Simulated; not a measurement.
The system is ScB2.

```xyz
3
Lattice="3.1500 0.0000 0.0000 -1.5750 2.7280 0.0000 0.0000 0.0000 3.5200" Properties=species:S:1:pos:R:3 pbc="T T T"
Sc    0.0000    0.0000    0.0000
B     1.5750    0.9093    1.7600
B     0.0000    1.8187    1.7600
```

Base run:

```yaml
Program: an electronic-structure code
Functional: LDA
Potentials_or_basis: all-electron LAPW, scalar-relativistic
Cutoff: 261 eV (chosen from the basis error)
Basis_error_allowed: 0.002 eV/atom
k_mesh: 10 × 10 × 8
Occupations: fermi-dirac, width 0.05 eV
Spin: no spin polarisation
```

Its results: pressure -9.8 GPa.

Problem. The run is repeated on the same cell with these changes: functional from LDA to PBEsol. What comes out?

Solution. Pressure -4.9 GPa.

PBEsol binds less tightly than LDA, so the same cell stands under more pressure.

Wall time of the runs with 3 atoms in the input: PBEsol band structure, 8.3 s; LDA band structure, 8.3 s. They ran on 2 threads of Arm Neoverse V1. Each time covers all that its run computed. The hosts were shared, and the program was a development build.
